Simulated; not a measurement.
**Calculated 17O NMR of the central transition for SrI₂O₆**

Cell: a computed structure from the Materials Project (it need not be an observed phase), taken as it stands.

Space group C2/c (No. 15); a = 11.9773, b = 7.9646, c = 7.9214 Å, β = 126.92°.

| site | Wyckoff | site symmetry | x | y | z |
| --- | --- | --- | --- | --- | --- |
| Sr | 4e | 2 | 0.5000 | 0.8532 | 0.2500 |
| I | 8f | 1 | 0.8163 | 0.0302 | 0.7937 |
| O7 | 8f | 1 | 0.5866 | 0.3387 | 0.5778 |
| O8 | 8f | 1 | 0.8182 | 0.8909 | 0.5118 |
| O9 | 8f | 1 | 0.3607 | 0.0491 | 0.3560 |

One atom of each set is listed; the run and its k-mesh use a cell of 18 atoms with edges of 7.19, 7.19, 7.92 Å.

Level of theory: DFT, r2SCAN, plane waves and PAW, scalar-relativistic, 500 eV cutoff, Γ-centred 4×4×4 k-points, Fermi–Dirac smearing 0.02 eV.

17O has I = 5/2 and Q = -25.58 mb (Pyykkö 2018); at 7.05 T its Larmor frequency is ν₀ = 40.7 MHz. Only the quadrupole interaction is simulated: positions count from each site's isotropic chemical shift, and shift anisotropy, dipolar and J coupling are left out.

(1) Give C_Q, η, the quadrupolar product P_Q = |C_Q|(1 + η²/3)^½, the second-order isotropic shift and the breadth of the pattern (static powder) for each O site.

## Answers

(1) 

```tsv
site	first shell	C_Q (MHz)	η	P_Q (MHz)	δ_QIS (ppm)	breadth (kHz)
O7	1 I at 1.81 Å; also 1 Sr at 2.64 Å	-9.23	0.21	9.30	-313	77.8
O8	1 I at 1.83 Å; also 1 I at 2.51 Å, 2 Sr at 2.67–3.07 Å	-8.32	0.04	8.32	-251	55.1
O9	1 I at 1.81 Å; also 2 Sr at 2.62–2.76 Å	-8.94	0.05	8.94	-289	64.1
```

δ_QIS = −(ν_Q²/30ν₀²)[I(I+1) − 3/4](1 + η²/3) × 10⁶ ppm with ν_Q = 3|C_Q|/[2I(2I−1)]; it falls as 1/B₀² in ppm, and the breadth as 1/B₀ in kHz.

At O7, O8 and O9 V_zz points along its bond to I (within 7°) in each case.

Without spin–orbit coupling the gradients at and beside I can be off by some per cent, at some sites by more.

Time and hardware: the run behind this (18 atoms in its input) took 2.8 min of wall time on one thread of Arm Neoverse V1. Command: `dft run input.yaml --threads 1 --pin off --max-ram 2560MiB --backend cpu --events-out ev --progress --plain --runs-dir out`. The host was shared, so the time is rough. The program was a development build.
